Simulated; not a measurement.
# Sb (P2_1/m): notebook

Runs on Sb. Level: LDA. Tasks: single point, equation of state.

Everything below comes from runs of the program. Logs are shortened: lines on timing, memory, paths and dates and some standing lists are left out, and cuts for length are marked.

## (1) Starting point

Symmetry: P2_1/m, No. 11, monoclinic system. Conventional cell: a = 4.528 Å, b = 4.421 Å, c = 6.500 Å, α = 90.00°, β = 101.72°, γ = 90.00°. Around Sb (site symmetry m) lie 3 Sb at 2.92 to 2.98 Å. Sb (site symmetry m) has 3 Sb at 2.92 to 2.98 Å as nearest neighbours.

This isn't the form of Sb at room conditions, which is rhombohedral.

## (2) Single point, LDA, 29.94 Å³/atom (volume scaled by 0.94)

Contents of input.yaml:

```yaml
crystal:
  lattice:
    - [4.4352720244, 0.0, 0.0]
    - [0.0, 4.3308481452, 0.0]
    - [-1.2935620687, 0.0, 6.2344268918]
  atoms:
    - { symbol: Sb, position: [0.33993, 0.25, 0.68367] }
    - { symbol: Sb, position: [0.936638, 0.75, 0.762758] }
    - { symbol: Sb, position: [0.063362, 0.25, 0.237242] }
    - { symbol: Sb, position: [0.66007, 0.75, 0.31633] }
kpoints:
  mp_grid: { grid: [6, 6, 4] }
scf:
  occupations: { method: fermi_dirac, width: 0.05 }
hamiltonian:
  xc: lda
  pseudopotentials: { kind: all_electron, lapw: { basis_error: 0.002 } }
output:
  forces: true
  stress: true
  eigenvalues: true
```

Potentials or basis: all-electron LAPW, scalar-relativistic.

The run is started by

```
$ dft run input.yaml --threads 2 --pin off --max-ram 8192MiB --backend cpu --events-out ev --progress --plain --runs-dir out
```

The log of the run:

```text
Warning: RAYON_NUM_THREADS=2 ignored (pool sized by the plan → 2); use --threads N
LAPW: plane waves up to 7.638 Å⁻¹, error target 2.0e-3 eV per atom; small_component_spin mean_spin; Sb in spheres of 1.429 Å, 23 of its electrons in bands, Dirac shells [] (how accurate: hamiltonian.pseudopotentials.lapw.basis_error, Limitations)
Engine: dft, aarch64-unknown-linux-gnu
Pseudopotentials: kind: all_electron
Pseudopotential: Sb, LAPW, valence charge 23, lapw/all_electron/scalar/gaussian/Sb, Koelling and Harmon's equation, gaussian nucleus
Functional definition: SPW92
  exchange = slater_x
  correlation = pw_c
Crystal: 4 atoms, lattice volume = 119.754 Å³
Basis set: ecut = 222.25521112447825 eV, 913 PW (Γ), exchange–correlation at level 2
Bands: 56, of which v1, the nominal top of the filled ones, is band 46 counted from 1 (45 counted from 0)
Symmetry: 4 space group operations
Space group: P21/m (ITA 11), of the structure as read, at distance tolerance 4.9e-5 Å
k-points: 56 of 144
Non-local potential: Sb, projectors of the file, none
Initial density: superposition of atomic densities (chi_scale 0.1, normalization cell)
Initial wavefunctions: plane waves of lowest kinetic energy (no species holds an atomic orbital)
Functional: x = slater, c = lda
iter 1 solved again at ethr=2.24e-4 eV; its pass at ethr=1.00e-1 eV (dr2=2.06e-1 eV) is discarded
SCF iter   1: F=—  HF=-704878.325043 eV  |F-HF|=—  |Δ(HF+E_count)|=         —  Δρ=1.33e-2  dr2=2.08e-1  ethr=2.24e-4  ⟨swp⟩=3.0  Hψ=20471  notcnv=0
preconditioner: auto → LDOS  [metal: Δε(μ)=0.029 eV  Ē_g=9.464 eV  σ=0.050 eV  W_gap=0.14  n_scr=34 (ndim 8)  ℏωp=15.2 eV  f_vac=0.016  D(μ)=0.75/eV (n_scr^D=2)  β→1.0]
SCF iter   2: F=—  HF=-704878.280337 eV  |F-HF|=—  |Δ(HF+E_count)|=   4.47e-2  Δρ=3.24e-3  dr2=5.39e-2  ethr=2.24e-4  ⟨swp⟩=2.7  Hψ=9760  notcnv=0
SCF iter   3: F=—  HF=-704878.268949 eV  |F-HF|=—  |Δ(HF+E_count)|=   1.14e-2  Δρ=2.35e-3  dr2=3.41e-2  ethr=5.86e-5  ⟨swp⟩=2.9  Hψ=9935  notcnv=0
iter 4 solved again at ethr=2.53e-6 eV; its pass at ethr=3.71e-5 eV (dr2=2.33e-3 eV) is discarded
SCF iter   4: F=—  HF=-704878.259299 eV  |F-HF|=—  |Δ(HF+E_count)|=   9.65e-3  Δρ=6.68e-4  dr2=2.34e-3  ethr=2.53e-6  ⟨swp⟩=2.0  Hψ=15648  notcnv=0
SCF iter   5: F=—  HF=-704878.258061 eV  |F-HF|=—  |Δ(HF+E_count)|=   1.24e-3  Δρ=1.77e-4  dr2=1.65e-4  ethr=2.53e-6  ⟨swp⟩=2.0  Hψ=9177  notcnv=0
SCF iter   6: F=—  HF=-704878.258005 eV  |F-HF|=—  |Δ(HF+E_count)|=   5.57e-5  Δρ=2.75e-5  dr2=2.16e-6  ethr=1.79e-7  ⟨swp⟩=2.0  Hψ=9177  notcnv=0
SCF iter   7: F=-704878.258004 eV  HF=-704878.258004 eV  |F-HF|=3.95e-8  |Δ(HF+E_count)|=   1.13e-6  Δρ=4.83e-6  dr2=3.68e-8  ethr=2.35e-9  ⟨swp⟩=2.2  Hψ=9191  notcnv=0
SCF 1 converged in 7 iterations: F = -704878.258004 eV  dr2 = 3.68e-8
SCF converged after 7 iterations
Free energy (F): -704878.258004 eV
Harris-Foulkes:  -704878.258004 eV  (|F-HF|=3.95e-8)
Internal energy: -704878.249767 eV  (E = F + TS)
E sigma→0 (E₀):  -704878.253886 eV
Entropy (-TS):   -0.008236 eV (-2.059 meV/atom)
Fermi energy:    12.356394 eV
--- Per-component energies (eV) ---
  E_band       = -3605.048794
  E_kinetic    = 742662.861746
  E_xc         = -17973.278912
  E_electrostatic = -1429567.832601  (all electrons and nuclei)
  E_smearing   = -0.008236  (= −TS)
  E_closure    = 0.000000  (closes the sum)
  E_atoms      = -704859.514043  (free atoms, spherical and without spin; not in F)
  Σ components = -704878.258004   (vs F -704878.258004, Δ=0.00e0)
  Basis errors (estimates in eV, not in F): energy 8.2e-4 per atom: plane waves 7.3e-4 (4.2e-4 summed), levels above the bands 4.3e-60, relativity 1.1e-8, radial functions 9.3e-5, core shells 8.4e-9; eigenvalues (radial functions only) 8.2e-7; not estimated: angular momenta, meshes, grids; target (lapw.basis_error) 2.0e-3; muffin-tin radii Sb 1.429 Å
--- Forces (eV/Å), atoms counted from 1 ---
  atom   1  Sb     0.12305988     0.00000000     0.23549524
  atom   2  Sb     0.00385285     0.00000000     0.18658941
  atom   3  Sb    -0.00385285     0.00000000    -0.18658941
  atom   4  Sb    -0.12305988     0.00000000    -0.23549524
  max |Σ_I F_I| component: 2.78e-17 eV/Å
--- Stress (GPa, compression-positive) ---
       -0.483590       0.000000       0.458433
        0.000000      -0.625553       0.000000
        0.458433       0.000000       0.026902
  P = ⅓ Tr σ = -0.3607 GPa (-3.607 kbar)
--- Band table (eV; the first three rows and the last of 56) ---
  k-point 0: bands = ["-131.5006", "-131.5006", "-131.3867", "-131.3867", "-84.6447", "-84.6447", "-84.6346", "-84.6346", "-84.5999", "-84.5999", "-84.5323", "-84.5323", "-84.5094", "-84.5093", "-84.4954", "-84.4954", "-16.7721", "-16.7684", "-16.7645", "-16.7124", "-16.7044", "-16.6973", "-16.6931", "-16.6659", "-16.6557", "-16.6528", "-16.5746", "-16.5552", "-16.5478", "-16.5478", "-16.5439", "-16.5225", "-16.5224", "-16.4801", "-16.4719", "-16.4707", "-0.3838", "2.2477", "4.9505", "5.7975", "7.9630", "8.6792", "9.4106", "10.0573", "10.8841", "12.2222", "14.3313", "15.1179", "15.4175", "15.4970", "15.5254", "16.0120", "16.3946", "17.9822", "18.3762", "19.2697"]
  k-point 1: bands = ["-131.5006", "-131.5006", "-131.3867", "-131.3867", "-84.6447", "-84.6447", "-84.6346", "-84.6346", "-84.5999", "-84.5999", "-84.5323", "-84.5323", "-84.5094", "-84.5093", "-84.4954", "-84.4954", "-16.7732", "-16.7689", "-16.7634", "-16.7099", "-16.7041", "-16.6945", "-16.6918", "-16.6704", "-16.6619", "-16.6508", "-16.5746", "-16.5558", "-16.5468", "-16.5464", "-16.5438", "-16.5223", "-16.5223", "-16.4801", "-16.4716", "-16.4708", "-0.2335", "1.7723", "4.9143", "6.3903", "8.3936", "8.8481", "9.0976", "10.3584", "10.5111", "12.0068", "13.6866", "14.1080", "14.8793", "15.5043", "16.1758", "16.4482", "16.5759", "17.9682", "18.8594", "19.4121"]
  k-point 2: bands = ["-131.5006", "-131.5006", "-131.3867", "-131.3867", "-84.6447", "-84.6447", "-84.6346", "-84.6346", "-84.5999", "-84.5999", "-84.5323", "-84.5323", "-84.5094", "-84.5093", "-84.4954", "-84.4954", "-16.7741", "-16.7693", "-16.7625", "-16.7079", "-16.7006", "-16.6987", "-16.6812", "-16.6738", "-16.6730", "-16.6497", "-16.5746", "-16.5565", "-16.5459", "-16.5448", "-16.5440", "-16.5222", "-16.5221", "-16.4802", "-16.4711", "-16.4710", "-0.0200", "1.3029", "4.9080", "6.7829", "8.8494", "9.1072", "9.7465", "10.0748", "10.4939", "10.6358", "12.9829", "14.1765", "14.5402", "15.4607", "16.2797", "16.8901", "17.1409", "18.0073", "18.9688", "19.9158"]
  k-point 55: bands = ["-131.5006", "-131.5006", "-131.3867", "-131.3867", "-84.6447", "-84.6447", "-84.6346", "-84.6346", "-84.5999", "-84.5999", "-84.5323", "-84.5323", "-84.5094", "-84.5094", "-84.4954", "-84.4954", "-16.7647", "-16.7647", "-16.7078", "-16.7078", "-16.6910", "-16.6910", "-16.6726", "-16.6726", "-16.6507", "-16.6507", "-16.5621", "-16.5621", "-16.5547", "-16.5547", "-16.5454", "-16.5454", "-16.5287", "-16.5287", "-16.4793", "-16.4793", "2.2995", "2.2995", "3.9854", "3.9854", "6.8757", "6.8757", "8.2433", "8.2433", "11.0091", "11.0091", "14.3235", "14.3235", "16.0026", "16.0026", "17.2131", "17.2131", "19.2244", "19.2244", "19.8031", "19.8031"]
```

It took 32 s on 2 threads of Arm Neoverse V1, shared host; peak memory 0.56 GiB.

Results:

```yaml
Free_energy: -704878.2580 eV
Pressure: -0.4 GPa
Largest_force: 0.266 eV/Å
Band_gap_on_the_k_mesh: none (metal or under the smearing width)
```

## (3) Single point, LDA, 30.58 Å³/atom (volume scaled by 0.96)

input.yaml, as its differences from that of step 2:

```diff
@@ -2,5 +2,5 @@
   lattice:
-    - [4.4352720244, 0.0, 0.0]
-    - [0.0, 4.3308481452, 0.0]
-    - [-1.2935620687, 0.0, 6.2344268918]
+    - [4.4665073636, 0.0, 0.0]
+    - [0.0, 4.3613480807, 0.0]
+    - [-1.3026719609, 0.0, 6.2783327531]
   atoms:
```

Potentials or basis: all-electron LAPW, scalar-relativistic.

The run is started by

```
$ dft run input.yaml --threads 2 --pin off --max-ram 8192MiB --backend cpu --events-out ev --progress --plain --runs-dir out
```

Wall time 32 s (2 threads of Arm Neoverse V1, shared host); peak memory 0.56 GiB.

The run converged. Its results:

- Free energy: -704878.2430 eV
- Pressure: -1.5 GPa
- Largest force: 0.158 eV/Å
- Band gap on the k mesh: none (metal or under the smearing width)

## (4) Single point, LDA, 31.21 Å³/atom (volume scaled by 0.98)

input.yaml, as its differences from that of step 3:

```diff
@@ -2,5 +2,5 @@
   lattice:
-    - [4.4665073636, 0.0, 0.0]
-    - [0.0, 4.3613480807, 0.0]
-    - [-1.3026719609, 0.0, 6.2783327531]
+    - [4.4973118361, 0.0, 0.0]
+    - [0.0, 4.3914272939, 0.0]
+    - [-1.3116561893, 0.0, 6.321632968]
   atoms:
```

The run is started by

```
$ dft run input.yaml --threads 2 --pin off --max-ram 8192MiB --backend cpu --events-out ev --progress --plain --runs-dir out
```

Wall time 31 s (2 threads of Arm Neoverse V1, shared host); peak memory 0.56 GiB.

It converged, with:

```
Free energy            : -704878.2109 eV
Pressure               : -2.5 GPa
Largest force          : 0.132 eV/Å
Band gap on the k mesh : none (metal or under the smearing width)
```

## (5) Single point, LDA, 31.85 Å³/atom

input.yaml, as its differences from that of step 4:

```diff
@@ -2,5 +2,5 @@
   lattice:
-    - [4.4973118361, 0.0, 0.0]
-    - [0.0, 4.3914272939, 0.0]
-    - [-1.3116561893, 0.0, 6.321632968]
+    - [4.5277, 0.0, 0.0]
+    - [0.0, 4.4211, 0.0]
+    - [-1.320519, 0.0, 6.364348]
   atoms:
```

The run is started by

```
$ dft run input.yaml --threads 2 --pin off --max-ram 8192MiB --backend cpu --events-out ev --progress --plain --runs-dir out
```

Wall time 31 s (2 threads of Arm Neoverse V1, shared host); peak memory 0.56 GiB.

It converged, with:

| Item | Value |
| --- | --- |
| Free energy | -704878.1638 eV |
| Pressure | -3.4 GPa |
| Largest force | 0.236 eV/Å |
| Band gap on the k mesh | none (metal or under the smearing width) |

## (6) Single point, LDA, 32.49 Å³/atom (volume scaled by 1.02)

input.yaml, as its differences from that of step 5:

```diff
@@ -2,5 +2,5 @@
   lattice:
-    - [4.5277, 0.0, 0.0]
-    - [0.0, 4.4211, 0.0]
-    - [-1.320519, 0.0, 6.364348]
+    - [4.5576856421, 0.0, 0.0]
+    - [0.0, 4.4503796612, 0.0]
+    - [-1.3292644138, 0.0, 6.4064972283]
   atoms:
```

Potentials or basis: all-electron LAPW, scalar-relativistic.

The run is started by

```
$ dft run input.yaml --threads 2 --pin off --max-ram 8192MiB --backend cpu --events-out ev --progress --plain --runs-dir out
```

It took 30 s on 2 threads of Arm Neoverse V1, shared host; peak memory 0.57 GiB.

It converged, with:

- Free energy: -704878.1033 eV
- Pressure: -4.2 GPa
- Largest force: 0.341 eV/Å
- Band gap on the k mesh: none (metal or under the smearing width)

## (7) Single point, LDA, 33.12 Å³/atom (volume scaled by 1.04)

input.yaml, as its differences from that of step 6:

```diff
@@ -2,5 +2,5 @@
   lattice:
-    - [4.5576856421, 0.0, 0.0]
-    - [0.0, 4.4503796612, 0.0]
-    - [-1.3292644138, 0.0, 6.4064972283]
+    - [4.5872818327, 0.0, 0.0]
+    - [0.0, 4.4792790402, 0.0]
+    - [-1.3378962428, 0.0, 6.4480990254]
   atoms:
```

The run is started by

```
$ dft run input.yaml --threads 2 --pin off --max-ram 8192MiB --backend cpu --events-out ev --progress --plain --runs-dir out
```

Run time: 30 s. Hardware: 2 threads of Arm Neoverse V1, shared host; peak memory 0.56 GiB.

Results (log left out):

```
Free energy            : -704878.0309 eV
Pressure               : -4.9 GPa
Largest force          : 0.442 eV/Å
Band gap on the k mesh : none (metal or under the smearing width)
```

## (8) Single point, LDA, 33.76 Å³/atom (volume scaled by 1.06)

input.yaml, as its differences from that of step 7:

```diff
@@ -2,5 +2,5 @@
   lattice:
-    - [4.5872818327, 0.0, 0.0]
-    - [0.0, 4.4792790402, 0.0]
-    - [-1.3378962428, 0.0, 6.4480990254]
+    - [4.6165009761, 0.0, 0.0]
+    - [0.0, 4.5078102492, 0.0]
+    - [-1.3464181047, 0.0, 6.4891708272]
   atoms:
```

The run is started by

```
$ dft run input.yaml --threads 2 --pin off --max-ram 8192MiB --backend cpu --events-out ev --progress --plain --runs-dir out
```

Run time: 30 s. Hardware: 2 threads of Arm Neoverse V1, shared host; peak memory 0.56 GiB.

It converged, with:

```
Free energy            : -704877.9479 eV
Pressure               : -5.5 GPa
Largest force          : 0.535 eV/Å
Band gap on the k mesh : none (metal or under the smearing width)
```

## (9) Equation of state, LDA

Potentials or basis: all-electron LAPW, scalar-relativistic.

This step only gathers the single runs of the series.

What came out:

| Property | Result |
| --- | --- |
| Equilibrium volume | 29.75 Å³/atom (rough: see the caveat) |
| Bulk modulus at fixed shape and positions | 58 GPa (rough) |

Energy against volume, from the lowest point:
| volume (Å³/atom) | energy (meV/atom) |
| --- | --- |
| 29.938 | 0.00 |
| 30.575 | 3.76 |
| 31.212 | 11.77 |
| 31.849 | 23.55 |
| 32.486 | 38.68 |
| 33.123 | 56.77 |
| 33.760 | 77.52 |

Caveat: the minimum lies near or beyond the end of the volumes run; the cell was scaled at fixed shape and fractional positions, which overstates the stiffness of a crystal with free parameters, most of all of layers and chains. The run has no spin-orbit coupling, so splittings on Sb are missing.
